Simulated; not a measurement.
# A run on Al2O3 that went wrong

Intended: Al2O3, PBE, plane waves and PAW. The input:

```yaml
crystal:
  lattice:
    - [4.83555843, -2.75216853, 0.0]
    - [4.83555843, 2.75216853, 0.0]
    - [0.0, 0.0, 4.92453293]
  atoms:
    - { symbol: Al, position: [0.99232898, 0.67136322, 0.93177223] }
    - { symbol: Al, position: [0.32863678, 0.00767102, 0.93177223] }
    - { symbol: Al, position: [0.67136322, 0.99232898, 0.43177223] }
    - { symbol: Al, position: [0.00767102, 0.32863678, 0.43177223] }
    - { symbol: O, position: [0.78089821, 0.21910179, 0.4891512] }
    - { symbol: O, position: [0.89893713, 0.65883601, 0.58752217] }
    - { symbol: O, position: [0.34116399, 0.10106287, 0.58752217] }
    - { symbol: O, position: [0.65883601, 0.89893713, 0.08752217] }
    - { symbol: O, position: [0.10106287, 0.34116399, 0.08752217] }
    - { symbol: O, position: [0.21910179, 0.78089821, 0.9891512] }
basis:
  ecutwfc: 420
kpoints:
  mp_grid: { grid: [6, 6, 6] }
hamiltonian:
  xc: pbe
scf:
  occupations: { method: gaussian, width: 0.02 }
  max_iter: 2
  convergence: { accept_max_iter: true }
  initial_density: { chi_scale: 0, normalization: atom }
output:
  forces: true
  stress: true
  eigenvalues: true
```

Command:

```bash
dft run input.yaml --threads 2 --pin off --max-ram 5120MiB --backend cpu --events-out ev --progress --plain --runs-dir out
```

The program printed (HF is the Harris–Foulkes energy, dr2 the density residual in eV):

```text
Warning: output.stress: scf.convergence.accept_max_iter lets an SCF close with its threshold on dr2 unmet. What such a close leaves in the stress no threshold then bounds, and a free energy that looks settled does not show it. To mend it, remove scf.convergence.accept_max_iter
Pseudopotential: Al, paw, valence charge 3, recommended cutoff 420 eV (normal)
Pseudopotential: O, paw, valence charge 6, recommended cutoff 420 eV (normal)
Crystal: 10 atoms, lattice volume = 131.074 Å³
Basis set: ecut = 420 eV, 2557 PW (Γ), exchange–correlation on 80×80×72 points (8 copies of the dense FFT grid, shifted against one another)
Bands: 34, of which v1, the nominal top of the filled ones, is band 24 counted from 1 (23 counted from 0)
Symmetry: 4 space group operations
Space group: Cmc21 (ITA 36), of the structure as read, at distance tolerance 5.1e-5 Å
k-points: 52 of 216 (time reversal used)
Initial density: superposition of atomic densities
SCF iter   1: HF=-5580.595907 eV  Δρ=1.69e-1  dr2=3.79e1
SCF iter   2: F=-5568.904683 eV  HF=-5569.410480 eV  Δρ=5.96e-2  dr2=1.83e0
stopped at the declared iteration budget: scf.max_iter = 2 spent with dr2 = 1.8e0 eV against the standard gate 1.0e-7 eV (scf.convergence.accept_max_iter; the run is reported unconverged — every observable carries the unconverged density's error)
SCF 1 stopped at its iteration budget after 2 iterations (unconverged): F = -5568.904683 eV  dr2 = 1.83e0
SCF stopped at the declared iteration budget after 2 iterations (unconverged)
Free energy (F): -5568.904683 eV
E sigma→0 (E₀):  -5568.904683 eV
Fermi energy:    4.559286 eV
--- Forces (eV/Å), atoms counted from 1 ---
  atom   1  Al    -0.05073203     0.02781464    -0.03413472
  atom   2  Al     0.05073203     0.02781464    -0.03413472
  atom   3  Al    -0.05073203    -0.02781464    -0.03413472
  atom   4  Al     0.05073203    -0.02781464    -0.03413472
  atom   5  O      0.00000000    -0.00146011     0.05412897
  atom   6  O      0.04877187     0.03885549     0.00768357
  atom   7  O     -0.04877187     0.03885549     0.00768357
  atom   8  O      0.04877187    -0.03885549     0.00768357
  atom   9  O     -0.04877187    -0.03885549     0.00768357
  atom  10  O      0.00000000     0.00146011     0.05412897
--- Stress (GPa, compression-positive) ---
        4.132829       0.000000       0.000000
        0.000000       4.018939       0.000000
        0.000000       0.000000       4.267642
  P = ⅓ Tr σ = 4.1398 GPa (41.398 kbar)
```

Task: What is the cause?
A. An unconverged density accepted at the iteration limit
B. An atom left out of the cell, with fixed occupations
C. An atom listed twice
D. Starting moments far too small
E. Cartesian positions typed as fractional ones

Result: A. The numbers come from a density that isn't self-consistent. The cure is a higher limit and no acceptance.

The change to the input (which also takes the starting density of the reference run):

```diff
 scf:
-  max_iter: 2
-  convergence: { accept_max_iter: true }
-  initial_density: { chi_scale: 0, normalization: atom }
```

Result of the mended run: a pressure of 4.62 GPa, a largest force of 0.172 eV/Å.

Time of the mended run: 26 s on 2 threads of Intel(R) Xeon(R) Processor @ 2.50GHz (Skylake/Cascade Lake), on a shared host, peak memory 0.49 GiB.

This form isn't the usual stable structure of the compound.